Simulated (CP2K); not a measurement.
# PBE/SZV on SnSeS: a test of settings

Aim: start from a run with usual settings and see what each changed setting does to the results.

Program: CP2K 2026.2. Level of theory: PBE/SZV, atoms fixed, no spin polarisation. These are calculated values, not measurements.

**1. The structure to begin with**

The structure is trigonal, space group P3m1 (No. 156). The conventional cell has a = 3.744 Å, b = 3.744 Å, c = 6.097 Å, α = 90.00°, β = 90.00°, γ = 120.00°. Sn (site symmetry 3m) is surrounded by 3 S at 2.60 Å and 3 Se at 2.68 Å. Se (site symmetry 3m) has 3 Sn at 2.68 Å as nearest neighbours. S (site symmetry 3m) has 3 Sn at 2.60 Å as nearest neighbours.

Structure file:

```cif
data_structure
_symmetry_space_group_name_H-M 'P3m1'
_symmetry_Int_Tables_number 156
_cell_length_a 3.7436
_cell_length_b 3.7436
_cell_length_c 6.0968
_cell_angle_alpha 90.000
_cell_angle_beta 90.000
_cell_angle_gamma 120.000
_cell_volume 74.00
loop_
_atom_site_label
_atom_site_type_symbol
_atom_site_symmetry_multiplicity
_atom_site_Wyckoff_symbol
_atom_site_fract_x
_atom_site_fract_y
_atom_site_fract_z
_atom_site_occupancy
Sn1 Sn 1 b 0.33333 0.66667 0.00783 1
Se1 Se 1 a 0.00000 0.00000 0.74672 1
S1 S 1 c 0.66667 0.33333 0.24545 1
```

The structure type (database structure) is imposed and need not be the compound's stable one.

**2. The reference run**

A small atomic basis brings errors of its own in gap and pressure, and the grid adds noise to the pressure.

The input, run.inp:

```
&GLOBAL
 PROJECT run
 RUN_TYPE ENERGY_FORCE
 PRINT_LEVEL LOW
&END GLOBAL
&FORCE_EVAL
 METHOD QS
 STRESS_TENSOR ANALYTICAL
 &DFT
  BASIS_SET_FILE_NAME BASIS_MOLOPT
  POTENTIAL_FILE_NAME GTH_POTENTIALS
  &QS
   EXTRAPOLATION USE_GUESS
  &END QS
  &MGRID
   CUTOFF 350
   REL_CUTOFF 50
  &END MGRID
  &XC
   &XC_FUNCTIONAL PBE
   &END XC_FUNCTIONAL
  &END XC
  &KPOINTS
   SCHEME MONKHORST-PACK 5 5 3
   SYMMETRY F
   FULL_GRID F
  &END KPOINTS
  &SCF
   ADDED_MOS 9
   EPS_SCF 1e-6
   MAX_SCF 80
   &DIAGONALIZATION
   &END DIAGONALIZATION
   &MIXING
    METHOD BROYDEN_MIXING
    ALPHA 0.3
   &END MIXING
   &SMEAR
    METHOD FERMI_DIRAC
    ELECTRONIC_TEMPERATURE [K] 232
   &END SMEAR
   &PRINT
    &ITERATION_INFO
    &END ITERATION_INFO
   &END PRINT
  &END SCF
  &PRINT
   &BAND_STRUCTURE
    FILE_NAME bands.bs
    ADDED_MOS 6
    &KPOINT_SET
     UNITS B_VECTOR
     SPECIAL_POINT 0.00000000 0.00000000 0.00000000
     NPOINTS 0
    &END KPOINT_SET
    &KPOINT_SET
     UNITS B_VECTOR
     SPECIAL_POINT 0.50000000 0.00000000 0.00000000
     NPOINTS 0
    &END KPOINT_SET
    &KPOINT_SET
     UNITS B_VECTOR
     SPECIAL_POINT 0.33333333 0.33333333 0.00000000
     NPOINTS 0
    &END KPOINT_SET
    &KPOINT_SET
     UNITS B_VECTOR
     SPECIAL_POINT 0.00000000 0.00000000 0.50000000
     NPOINTS 0
    &END KPOINT_SET
    &KPOINT_SET
     UNITS B_VECTOR
     SPECIAL_POINT 0.50000000 0.00000000 0.50000000
     NPOINTS 0
    &END KPOINT_SET
    &KPOINT_SET
     UNITS B_VECTOR
     SPECIAL_POINT 0.33333333 0.33333333 0.50000000
     NPOINTS 0
    &END KPOINT_SET
    &KPOINT_SET
     UNITS B_VECTOR
     SPECIAL_POINT -0.09375000 0.09375000 0.22916700
     NPOINTS 0
    &END KPOINT_SET
    &KPOINT_SET
     UNITS B_VECTOR
     SPECIAL_POINT 0.00000000 0.46093700 0.33593700
     NPOINTS 0
    &END KPOINT_SET
   &END BAND_STRUCTURE
  &END PRINT
 &END DFT
 &SUBSYS
  &CELL
   A 3.74356297 0.00000000 0.00000000
   B -1.87178149 3.24202063 0.00000000
   C 0.00000000 0.00000000 6.09683522
  &END CELL
  &COORD
   SCALED
   Sn 0.33333333 0.66666667 0.00783269
   Se 0.00000000 -0.00000000 0.74671719
   S 0.66666667 0.33333333 0.24545111
  &END COORD
  &KIND Sn
   BASIS_SET SZV-MOLOPT-SR-GTH
   POTENTIAL GTH-PBE
  &END KIND
  &KIND Se
   BASIS_SET SZV-MOLOPT-SR-GTH
   POTENTIAL GTH-PBE
  &END KIND
  &KIND S
   BASIS_SET SZV-MOLOPT-SR-GTH
   POTENTIAL GTH-PBE
  &END KIND
 &END SUBSYS
 &PRINT
  &STRESS_TENSOR
  &END STRESS_TENSOR
  &FORCES
  &END FORCES
 &END PRINT
&END FORCE_EVAL
```

On the command line:

```console
> cp2k.psmp -i run.inp
```

What it wrote, cut to the lines that bear on the results:

```text
[...]
 CP2K| version string:                                       CP2K version 2026.2
[...]
                             - Atoms:                                          3
[...]
                             - Spherical basis functions:                     12
[...]
 Number of electrons:                                                         16
[...]
     1 NoMix/Diag. 0.30E+00    0.1     0.55997752       -22.9014758166 -2.29E+01
[...]
    15 Broy./Diag. 0.30E+00    0.2     0.00000028       -22.9746932369  5.35E-07
  *** SCF run converged in    15 steps ***
[...]
  Overlap energy of the core charge distribution:               0.00000000241414
  Self energy of the core charge distribution:                -51.55248524715487
  Core Hamiltonian energy:                                     12.71494430915094
  Hartree energy:                                              21.44074882057777
  Exchange-correlation energy:                                 -5.57790112192664
  Electronic entropic energy:                                  -0.00000000000001
  Fermi energy:                                                 0.19982344394273
  Total energy:                                               -22.97469323693867
  Total energy (extrapolated to T->0):                        -22.97469323693866
[...]
 ENERGY| Total FORCE_EVAL ( QS ) energy [hartree]            -22.974693508891587
 FORCES| Atomic forces [hartree/bohr]
 FORCES|   Atom     x               y               z               |f|
 FORCES|      1  5.12798042E-09 -5.65330310E-08  3.52868531E-02   3.52868531E-02
 FORCES|      2 -1.77927078E-10  5.12707358E-08 -2.88506118E-02   2.88506118E-02
 FORCES|      3 -2.61930974E-09  3.91724695E-09 -6.43496934E-03   6.43496934E-03
 FORCES| Sum     2.33074361E-09 -1.34504820E-09  1.27193793E-06
 FORCES| Total atomic force                                       1.27194078E-06
 STRESS| Analytical stress tensor [bar]
 STRESS|                        x                   y                   z
 STRESS|      x        9.85891718762E+04   2.06070395519E-02  -6.85050040596E-03
 STRESS|      y        2.06070395519E-02   9.85887080373E+04  -8.57649389936E-02
 STRESS|      z       -6.85050040596E-03  -8.57649389936E-02   5.11066318028E+04
 STRESS| 1/3 Trace                                             8.27615039054E+04
 STRESS| Determinant                                           4.96745170735E+14
[...]
```

Run time: 3.4 s. Hardware: 2 threads of Arm Neoverse V2, shared host; peak memory 0.22 GiB.

Gap 1.13 eV; pressure 8.3 GPa.

**3. Change: ELECTRONIC_TEMPERATURE = 50**

Changes to run.inp since step 2:

```diff
@@ -39,3 +39,3 @@
     METHOD FERMI_DIRAC
-    ELECTRONIC_TEMPERATURE [K] 232
+    ELECTRONIC_TEMPERATURE [K] 50
    &END SMEAR
```

On the command line:

```console
> cp2k.psmp -i run.inp
```

What it wrote, cut to the lines that bear on the results:

```text
[...]
 CP2K| version string:                                       CP2K version 2026.2
[...]
                             - Atoms:                                          3
[...]
                             - Spherical basis functions:                     12
[...]
 Number of electrons:                                                         16
[...]
     1 NoMix/Diag. 0.30E+00    0.1     0.55997752       -22.9014758166 -2.29E+01
[...]
    15 Broy./Diag. 0.30E+00    0.2     0.00000028       -22.9746932369  5.35E-07
  *** SCF run converged in    15 steps ***
[...]
  Overlap energy of the core charge distribution:               0.00000000241414
  Self energy of the core charge distribution:                -51.55248524715487
  Core Hamiltonian energy:                                     12.71494430915150
  Hartree energy:                                              21.44074882057758
  Exchange-correlation energy:                                 -5.57790112192690
  Electronic entropic energy:                                  -0.00000000000000
  Fermi energy:                                                 0.21399361897706
  Total energy:                                               -22.97469323693855
  Total energy (extrapolated to T->0):                        -22.97469323693855
[...]
 ENERGY| Total FORCE_EVAL ( QS ) energy [hartree]            -22.974693508891470
 FORCES| Atomic forces [hartree/bohr]
 FORCES|   Atom     x               y               z               |f|
 FORCES|      1  5.12798051E-09 -5.65330316E-08  3.52868531E-02   3.52868531E-02
 FORCES|      2 -1.77926381E-10  5.12707363E-08 -2.88506118E-02   2.88506118E-02
 FORCES|      3 -2.61931071E-09  3.91724765E-09 -6.43496934E-03   6.43496934E-03
 FORCES| Sum     2.33074342E-09 -1.34504763E-09  1.27193793E-06
 FORCES| Total atomic force                                       1.27194078E-06
 STRESS| Analytical stress tensor [bar]
 STRESS|                        x                   y                   z
 STRESS|      x        9.85891718763E+04   2.06070366844E-02  -6.85050051205E-03
 STRESS|      y        2.06070366844E-02   9.85887080374E+04  -8.57649382619E-02
 STRESS|      z       -6.85050051205E-03  -8.57649382619E-02   5.11066318030E+04
 STRESS| 1/3 Trace                                             8.27615039056E+04
 STRESS| Determinant                                           4.96745170738E+14
[...]
```

Wall time 3.4 s (2 threads of Arm Neoverse V2, shared host); peak memory 0.22 GiB.

Against the reference run the gap moves by 0.00 eV and the energy by 0.0 meV/atom.

**4. Change: REL_CUTOFF = 80**

Changes to run.inp since step 3:

```diff
@@ -16,3 +16,3 @@
    CUTOFF 350
-   REL_CUTOFF 50
+   REL_CUTOFF 80
   &END MGRID
@@ -39,3 +39,3 @@
     METHOD FERMI_DIRAC
-    ELECTRONIC_TEMPERATURE [K] 50
+    ELECTRONIC_TEMPERATURE [K] 232
    &END SMEAR
```

On the command line:

```console
> cp2k.psmp -i run.inp
```

What it wrote, cut to the lines that bear on the results:

```text
[...]
 CP2K| version string:                                       CP2K version 2026.2
[...]
                             - Atoms:                                          3
[...]
                             - Spherical basis functions:                     12
[...]
 Number of electrons:                                                         16
[...]
     1 NoMix/Diag. 0.30E+00    0.2     0.55997752       -22.9014758293 -2.29E+01
[...]
    15 Broy./Diag. 0.30E+00    0.3     0.00000028       -22.9746932487  5.35E-07
  *** SCF run converged in    15 steps ***
[...]
  Overlap energy of the core charge distribution:               0.00000000241414
  Self energy of the core charge distribution:                -51.55248524715487
  Core Hamiltonian energy:                                     12.71494431261248
  Hartree energy:                                              21.44074881791044
  Exchange-correlation energy:                                 -5.57790113443780
  Electronic entropic energy:                                  -0.00000000000001
  Fermi energy:                                                 0.19982344305710
  Total energy:                                               -22.97469324865563
  Total energy (extrapolated to T->0):                        -22.97469324865562
[...]
 ENERGY| Total FORCE_EVAL ( QS ) energy [hartree]            -22.974693520619578
 FORCES| Atomic forces [hartree/bohr]
 FORCES|   Atom     x               y               z               |f|
 FORCES|      1  5.35258972E-09 -5.66627087E-08  3.52868519E-02   3.52868519E-02
 FORCES|      2 -9.75283757E-10  5.17310882E-08 -2.88507266E-02   2.88507266E-02
 FORCES|      3 -4.38100523E-09  4.93436010E-09 -6.43496064E-03   6.43496064E-03
 FORCES| Sum    -3.69926011E-12  2.73957473E-12  1.16460817E-06
 FORCES| Total atomic force                                       1.16460817E-06
 STRESS| Analytical stress tensor [bar]
 STRESS|                        x                   y                   z
 STRESS|      x        9.85892315430E+04   1.68154749812E-03  -5.07787349473E-03
 STRESS|      y        1.68154749812E-03   9.85887458508E+04  -8.67883648146E-02
 STRESS|      z       -5.07787349473E-03  -8.67883648146E-02   5.11067314053E+04
 STRESS| 1/3 Trace                                             8.27615695997E+04
 STRESS| Determinant                                           4.96746630009E+14
[...]
```

Wall time 4.8 s (2 threads of Arm Neoverse V2, shared host); peak memory 0.22 GiB.

Against the reference run the gap moves by 0.00 eV and the energy by 0.0 meV/atom.

**5. Change: KPOINTS = 4x4x4**

Changes to run.inp since step 4:

```diff
@@ -16,3 +16,3 @@
    CUTOFF 350
-   REL_CUTOFF 80
+   REL_CUTOFF 50
   &END MGRID
@@ -23,3 +23,3 @@
   &KPOINTS
-   SCHEME MONKHORST-PACK 5 5 3
+   SCHEME MONKHORST-PACK 4 4 4
    SYMMETRY F
```

On the command line:

```console
> cp2k.psmp -i run.inp
```

What it wrote:

```text
q5uux_

 CP2K| version string:                                       CP2K version 2026.2
 CP2K|            -lib tblite libvori libbqb
 CP2K| Input file name                                                   run.inp

 GLOBAL| Force Environment number                                              1
 GLOBAL| Cholesky decomposition library                                ScaLAPACK
 GLOBAL| Direct generalized diagonalization requested                          F
 GLOBAL| Matrix multiplication library                                 ScaLAPACK

 GENERATE|  Preliminary Number of Bonds generated:                             0
 GENERATE|  Achieved consistency in connectivity generation.

 *******************************************************************************
 *******************************************************************************
 **                                                                           **
 **     #####                         ##              ##                      **
 **    ##   ##            ##          ##              ##                      **
 **   ##     ##                       ##            ######                    **
 **   ##     ##  ##   ##  ##   #####  ##  ##   ####   ##    #####    #####    **
 **   ##     ##  ##   ##  ##  ##      ## ##   ##      ##   ##   ##  ##   ##   **
 **   ##  ## ##  ##   ##  ##  ##      ####     ###    ##   ######   ######    **
 **    ##  ###   ##   ##  ##  ##      ## ##      ##   ##   ##       ##        **
 **     #######   #####   ##   #####  ##  ##  ####    ##    #####   ##        **
 **           ##                                                    ##        **
 **                                                                           **
 **                                                ... make the atoms dance   **
 **                                                                           **
 **                      J. Chem. Phys. 152, 194103 (2020)                    **
 **                                                                           **
 *******************************************************************************

 *** available. The full set of unoccupied MOs will be used. Use           ***
 *** 'ADDED_MOS -1' to always use all available MOs and to get rid of this ***
 *** warning.                                                              ***

 TOTAL NUMBERS AND MAXIMUM NUMBERS

  Total number of            - Atomic kinds:                                   3
                             - Atoms:                                          3
                             - Shell sets:                                     3
                             - Shells:                                         6
                             - Primitive Cartesian functions:                 13
                             - Cartesian basis functions:                     12
                             - Spherical basis functions:                     12

[... 55 lines left out ...]
  *** SCF run converged in    14 steps ***
[... 8 lines left out ...]
  Core Hamiltonian energy:                                     12.70775678748389
  Hartree energy:                                              21.44432176576952
  Exchange-correlation energy:                                 -5.57605254815968
  Electronic entropic energy:                                  -0.00000000000006
  Fermi energy:                                                 0.21759855471513
[... 1 line left out ...]
  Total energy:                                               -22.97645923964707
  Total energy (extrapolated to T->0):                        -22.97645923964704
[... 21 lines left out ...]
 KPOINTS| In units of b-vector [2pi/Bohr]
 KPOINTS| Special point     1 not specifi     0.500000     0.000000     0.500000
 KPOINTS| Time for k-point line                                            0.001
 KPOINTS| Number of k-points in set    6                                       1
 KPOINTS| In units of b-vector [2pi/Bohr]
 KPOINTS| Special point     1 not specifi     0.333333     0.333333     0.500000
 KPOINTS| Time for k-point line                                            0.001
 KPOINTS| Number of k-points in set    7                                       1
 KPOINTS| In units of b-vector [2pi/Bohr]
 KPOINTS| Special point     1 not specifi    -0.093750     0.093750     0.229167
 KPOINTS| Time for k-point line                                            0.001
 KPOINTS| Number of k-points in set    8                                       1
 KPOINTS| In units of b-vector [2pi/Bohr]
 KPOINTS| Special point     1 not specifi     0.000000     0.460937     0.335937
 KPOINTS| Time for k-point line                                            0.001

 ENERGY| Total FORCE_EVAL ( QS ) energy [hartree]            -22.976459422486283

 FORCES| Atomic forces [hartree/bohr]
 FORCES|   Atom     x               y               z               |f|
 FORCES|      1 -4.58864204E-06  2.60248393E-06  3.57238617E-02   3.57238621E-02
 FORCES|      2  6.36118991E-04 -3.67211749E-04 -2.97069327E-02   2.97160116E-02
 FORCES|      3 -6.31548944E-04  3.64620001E-04 -6.01551556E-03   6.05955685E-03
 FORCES| Sum    -1.85949492E-08  1.07360501E-08  1.41338974E-06
 FORCES| Total atomic force                                       1.41355283E-06

 STRESS| Analytical stress tensor [bar]
 STRESS|                        x                   y                   z
 STRESS|      x        9.35896914075E+04   3.97288430575E+03  -2.09711769704E+03
 STRESS|      y        3.97288430575E+03   9.81766589465E+04   1.21067065832E+03
 STRESS|      z       -2.09711769704E+03   1.21067065832E+03   5.20284774719E+04
 STRESS| 1/3 Trace                                             8.12649426086E+04
 STRESS| Determinant                                           4.76644138115E+14

 STRESS| Eigenvectors and eigenvalues of the analytical stress tensor [bar]
 STRESS|                        1                   2                   3
 STRESS| Eigenvalues   5.18797152611E+04   9.14445767620E+04   1.00470535803E+05
 STRESS|      x           0.053104127841      0.864382916008      0.500022125630
 STRESS|      y          -0.030657942460     -0.499081372817      0.866012629164
 STRESS|      z           0.998118250595     -0.061318494927     -0.000003079322
```

Run time: 3.1 s. Hardware: 2 threads of Arm Neoverse V2, shared host; peak memory 0.22 GiB.

Against the reference run the gap moves by +0.01 eV and the energy by -16.0 meV/atom.

**6. Change: REL_CUTOFF = 30**

Changes to run.inp since step 5:

```diff
@@ -16,3 +16,3 @@
    CUTOFF 350
-   REL_CUTOFF 50
+   REL_CUTOFF 30
   &END MGRID
@@ -23,3 +23,3 @@
   &KPOINTS
-   SCHEME MONKHORST-PACK 4 4 4
+   SCHEME MONKHORST-PACK 5 5 3
    SYMMETRY F
```

On the command line:

```console
> cp2k.psmp -i run.inp
```

What it wrote, cut to the lines that bear on the results:

```text
[...]
 CP2K| version string:                                       CP2K version 2026.2
[...]
                             - Atoms:                                          3
[...]
                             - Spherical basis functions:                     12
[...]
 Number of electrons:                                                         16
[...]
     1 NoMix/Diag. 0.30E+00    0.1     0.55999061       -22.9014807877 -2.29E+01
[...]
    15 Broy./Diag. 0.30E+00    0.2     0.00000028       -22.9746981708  5.72E-07
  *** SCF run converged in    15 steps ***
[...]
  Overlap energy of the core charge distribution:               0.00000000241414
  Self energy of the core charge distribution:                -51.55248524715487
  Core Hamiltonian energy:                                     12.71493775874421
  Hartree energy:                                              21.44075323738953
  Exchange-correlation energy:                                 -5.57790392223447
  Electronic entropic energy:                                  -0.00000000000001
  Fermi energy:                                                 0.19982152058126
  Total energy:                                               -22.97469817084147
  Total energy (extrapolated to T->0):                        -22.97469817084146
[...]
 ENERGY| Total FORCE_EVAL ( QS ) energy [hartree]            -22.974698454101731
 FORCES| Atomic forces [hartree/bohr]
 FORCES|   Atom     x               y               z               |f|
 FORCES|      1  2.43454772E-07 -1.94132149E-07  3.52956585E-02   3.52956585E-02
 FORCES|      2 -5.97746385E-08  8.56795827E-08 -2.88383937E-02   2.88383937E-02
 FORCES|      3 -5.07374188E-07  2.95338623E-07 -6.43743517E-03   6.43743519E-03
 FORCES| Sum    -3.23694054E-07  1.86886057E-07  1.98296386E-05
 FORCES| Total atomic force                                       1.98331609E-05
 STRESS| Analytical stress tensor [bar]
 STRESS|                        x                   y                   z
 STRESS|      x        9.86086020055E+04  -1.05816512537E+01   2.21692256331E-01
 STRESS|      y       -1.05816512537E+01   9.85958957177E+04  -2.17712576911E-01
 STRESS|      z        2.21692256331E-01  -2.17712576911E-01   5.11265018673E+04
 STRESS| 1/3 Trace                                             8.27769998635E+04
 STRESS| Determinant                                           4.97072471906E+14
[...]
```

Wall time 3.1 s (2 threads of Arm Neoverse V2, shared host); peak memory 0.22 GiB.

Against the reference run the gap moves by 0.00 eV and the energy by 0.0 meV/atom.

(Part 1 of 2 ends here.)
